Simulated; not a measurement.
The system is GaP.

```
CELL_PARAMETERS angstrom
3.84172 0.00000 0.00000
-1.92086 3.32703 0.00000
0.00000 0.00000 6.33293
ATOMIC_POSITIONS crystal
Ga 0.33333 0.66667 0.00005
Ga 0.66667 0.33333 0.50005
P 0.33333 0.66667 0.37395
P 0.66667 0.33333 0.87395
```

Measurements of this composition are mostly on another form, of space group No. 216.

Base run:

```yaml
Program: an electronic-structure code
Functional: RPBE
Potentials_or_basis: built-in PAW
Cutoff: "420 eV (not typed: the program's choice for these potentials)"
k_mesh: 8 × 8 × 4
Occupations: fermi-dirac, width 0.05 eV
Spin: no spin polarisation
```

Its results: band gap on the k mesh 1.46 eV, direct; pressure 4.6 GPa; largest force 0.005 eV/Å.

Question: The run is repeated on the same cell with these changes: functional from RPBE to PBE; cutoff from 420 eV (not typed: the program's choice for these potentials) to 350 eV. What comes out?

Answer: Band gap on the k mesh 1.37 eV, direct; pressure 2.5 GPa; largest force 0.003 eV/Å.

PBE binds more tightly than RPBE, so the same cell stands under less pressure.

Caveats: the PAW data sets come from PBE, with cores solved anew for the run's functional, which leaves a small shift of forces and pressure (some runs); the cutoff lies under the one recommended for these potentials (some runs).

Wall times with 4 atoms in the input: PBE single point, 0.85 s; RPBE band structure, 2.7 s. They ran on 2 threads of AMD EPYC 9B45 (Zen 5). Launch command: `dft run input.yaml --threads 2 --pin off --max-ram 5120MiB --backend cpu --events-out ev --progress --plain --runs-dir out`. Each time covers all that its run computed. The hosts were shared, so the times are rough. The program was a development build.
